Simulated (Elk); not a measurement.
**Band structure of TbCd**

```xyz
2
Lattice="3.7340 0.0000 0.0000 0.0000 3.7340 0.0000 0.0000 0.0000 3.7340" Properties=species:S:1:pos:R:3 pbc="T T T"
Tb    0.0000    0.0000    0.0000
Cd    1.8670    1.8670    1.8670
```

Atom numbers follow the list: Tb1, Cd2.

The geometry is COD entry 1524580, unchecked; take it as a test cell.

Where the f shell is localised, expect the real compound to differ from this run without U.

Runs of this kind can end on a higher state of the open shell or of the magnetic order, so this needn't be the ground state of the method.

No spin–orbit coupling, which matters for the heavy atoms here.

The calculation used DFT, PBE, all-electron APW+lo, Dirac cores, scalar-relativistic bands in Elk 11.2.3 with local patches.

Settings: a Γ-centred 9×9×9 k mesh, Fermi–Dirac smearing of 0.0816 eV, R·Kmax = 8 on the mean sphere radius, lmax = 10, spin-polarised from start moments Tb1 up, ending with a cell moment of 6.04 μB; no run of a second program bears this one out, and levels, gaps and moments can depend on Elk's basis and start.

Points in fractions of the reciprocal vectors of this cell: Γ (0, 0, 0), X (0, 0.5, 0), M (0.5, 0.5, 0), R (0.5, 0.5, 0.5). The path joins them by straight lines in the order Γ–X–M–Γ–R–X–R–M; legs that retrace an earlier one aren't tabulated. Energies are in eV from the Fermi level.

(1) Metal or insulator at this level of theory?

(2) Tabulate bands 12 to 19 of the spin-down channel, counted from the lowest band of the run, along the path.

## Answers

(1) No gap opens: metallic or semimetallic.

(2) 
```csv
k (1/Å),point,band 12,band 13,band 14,band 15,band 16,band 17,band 18,band 19
0.00,Γ,-8.50,-6.67,-0.05,-0.02,0.01,0.41,0.46,0.49
0.14,,-8.50,-6.56,-0.03,-0.02,-0.01,0.43,0.44,0.50
0.28,,-8.50,-6.26,-0.03,-0.01,0.00,0.32,0.44,0.51
0.42,,-8.49,-5.77,-0.30,-0.04,0.00,0.01,0.47,0.49
0.56,,-8.49,-5.12,-1.27,-0.05,0.02,0.03,0.47,0.50
0.70,,-8.48,-4.33,-2.31,-0.05,0.03,0.04,0.46,0.53
0.84,X,-8.47,-3.62,-3.10,-0.05,0.03,0.05,0.46,0.55
0.98,,-8.47,-3.62,-2.97,-0.06,0.03,0.04,0.46,0.53
1.12,,-8.44,-3.61,-2.59,-0.08,0.04,0.05,0.46,0.51
1.26,,-8.40,-3.59,-2.01,-0.12,0.04,0.06,0.45,0.49
1.40,,-8.34,-3.54,-1.30,-0.20,0.06,0.07,0.46,0.47
1.54,,-8.30,-3.48,-0.62,-0.30,0.07,0.18,0.44,0.46
1.68,M,-8.28,-3.46,-0.37,-0.33,0.08,0.43,0.44,0.53
1.82,,-8.30,-3.49,-0.57,-0.31,0.07,0.17,0.44,0.46
1.96,,-8.34,-3.68,-0.91,-0.24,0.06,0.06,0.45,0.47
2.10,,-8.42,-4.15,-0.89,-0.15,0.03,0.05,0.45,0.48
2.24,,-8.50,-4.81,-0.52,-0.06,0.03,0.04,0.46,0.51
2.38,,-8.50,-5.47,-0.13,-0.01,0.01,0.15,0.46,0.52
2.52,,-8.50,-6.04,-0.05,-0.01,0.01,0.35,0.45,0.50
2.66,,-8.50,-6.43,-0.04,-0.02,0.01,0.41,0.44,0.50
2.80,,-8.50,-6.64,-0.04,-0.02,0.01,0.43,0.45,0.50
2.87,Γ,-8.50,-6.67,-0.05,-0.02,0.01,0.41,0.46,0.49
2.94,,-8.50,-6.64,-0.04,-0.03,0.01,0.43,0.46,0.48
3.08,,-8.50,-6.44,-0.04,-0.03,0.01,0.42,0.46,0.48
3.22,,-8.51,-6.05,-0.04,-0.03,0.02,0.38,0.46,0.48
3.36,,-8.54,-5.50,-0.06,-0.04,0.02,0.33,0.47,0.48
3.50,,-8.56,-4.87,-0.11,-0.09,0.03,0.29,0.46,0.47
3.64,,-8.51,-4.23,-0.23,-0.22,0.04,0.30,0.37,0.42
3.77,,-8.43,-3.62,-0.49,-0.48,0.05,0.21,0.24,0.38
3.91,,-8.37,-3.06,-0.84,-0.83,0.06,0.12,0.15,0.42
4.05,,-8.32,-2.49,-1.16,-1.16,0.05,0.08,0.10,0.32
4.19,,-8.29,-1.88,-1.38,-1.38,-0.19,0.05,0.08,0.10
4.33,R,-8.27,-1.46,-1.46,-1.46,-0.61,0.03,0.08,0.09
4.47,,-8.28,-1.88,-1.39,-1.38,-0.18,0.04,0.09,0.11
4.61,,-8.30,-2.46,-1.23,-1.15,0.05,0.06,0.12,0.34
4.75,,-8.33,-2.93,-1.14,-0.80,0.06,0.09,0.15,0.46
4.89,,-8.36,-3.26,-1.31,-0.42,0.06,0.08,0.26,0.47
5.03,,-8.40,-3.47,-1.78,-0.19,0.05,0.06,0.47,0.50
5.17,,-8.43,-3.57,-2.35,-0.10,0.04,0.05,0.46,0.52
5.31,,-8.46,-3.62,-2.81,-0.07,0.03,0.05,0.46,0.54
5.45,,-8.47,-3.62,-3.07,-0.05,0.03,0.05,0.46,0.55
5.52,X,-8.47,-3.62,-3.10,-0.05,0.03,0.05,0.46,0.55
6.71,R,-8.27,-1.46,-1.46,-1.46,-0.61,0.03,0.08,0.09
6.84,,-8.27,-1.83,-1.40,-1.39,-0.22,0.05,0.08,0.10
6.97,,-8.27,-2.36,-1.23,-1.21,0.05,0.07,0.11,0.29
7.10,,-8.28,-2.80,-0.96,-0.95,0.07,0.10,0.15,0.45
7.23,,-8.28,-3.13,-0.68,-0.66,0.07,0.18,0.22,0.46
7.36,,-8.28,-3.34,-0.48,-0.44,0.07,0.32,0.35,0.47
7.49,,-8.28,-3.44,-0.38,-0.34,0.08,0.42,0.44,0.51
7.55,M,-8.28,-3.46,-0.37,-0.33,0.08,0.43,0.44,0.53
```

Time and hardware: the Elk run behind this (2 atoms in its input) took 6.2 min of wall time on one thread of Arm Neoverse N1. Command: `OMP_NUM_THREADS=1 elk`. The host was shared with other jobs.
